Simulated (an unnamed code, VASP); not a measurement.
**One calculation of MgSi, two programs**

File INCAR:

```
SYSTEM = MgSi
PREC = Accurate
ENCUT = 520
EDIFF = 1E-6
ISMEAR = -1
SIGMA = 0.05
LREAL = .False.
LASPH = .True.
NELM = 100
ALGO = Normal
ISIF = 2
LWAVE = .False.
LCHARG = .True.
GGA = PE
LELF = .True.
LVHAR = .True.
```

Contents of KPOINTS:

```
regular mesh
0
Gamma
  9 9 7
  0 0 0
```

Contents of POSCAR:

```
MgSi
1.0
    2.8502261200      0.0000000000      0.0000000000
    0.0000000000      2.8502261200      0.0000000000
    0.0000000000      0.0000000000      4.1034270000
Si Mg
1 1
Direct
    0.5000000000      0.5000000000      0.5000000000
    0.0000000000      0.0000000000      0.0000000000
```

File input.yaml:

```yaml
crystal:
  lattice:
    - [2.85022612, 0.0, 0.0]
    - [0.0, 2.85022612, 0.0]
    - [0.0, 0.0, 4.103427]
  atoms:
    - { symbol: Si, position: [0.5, 0.5, 0.5] }
    - { symbol: Mg, position: [0.0, 0.0, 0.0] }
hamiltonian:
  xc: pbe
  pseudopotentials: { kind: paw }
kpoints:
  mp_grid: { grid: [9, 9, 7] }
scf:
  occupations: { method: fermi_dirac, width: 0.05 }
output:
  forces: true
  stress: true
  eigenvalues: true
  write_density: true
  write_potential: true
  elf: true
  volumetric_format: npy
```

Change from the starting cell: strain = -0.02.

Alike in both runs: task single point; functional PBE; k mesh 9 × 9 × 7; occupations fermi-dirac, width 0.05 eV; no spin polarisation.

|  | VASP | unnamed code |
| --- | --- | --- |
| version | VASP 6.6.1 | unnamed code |
| potentials or method | VASP PAW PBE potentials, release 64 (Si, Mg) | unnamed-code PAW |
| plane-wave cutoff (eV) | 520 | 420 |
| valence electrons in the cell | 6 | 14 |

VASP gave:

| Quantity | Value |
| --- | --- |
| gap on the k mesh at the Fermi level (eV) | none |
| pressure (GPa) | 2.5 |
| largest component of the traceless stress (GPa) | 5.06 |

Q: Estimate the unnamed code's values.

A: gap on the k mesh at the Fermi level (eV): none; pressure (GPa): 2.7; largest component of the traceless stress (GPa): 5.02.

A gap of «none» marks a metal or a gap that the smearing closes. The two sets of potentials don't hold the same shells in valence.

How long it took:

|  | VASP | unnamed code |
| --- | --- | --- |
| wall time | not given | 0.82 s |
| run on | 1 core | 2 threads |
| processor | AMD EPYC 7R43 (Zen 3) | Arm Neoverse V2 |
| launch command | `mpirun -np 1 vasp_std > vasp.out` | `dft run input.yaml --threads 2 --pin off --max-ram 5632MiB --backend cpu --events-out ev --progress --plain --runs-dir out` |

Each time is that of a single run on a host shared with other jobs, which can slow it. A run may also have computed things that aren't shown. The unnamed code was a development build. These times show the scale of the cost.
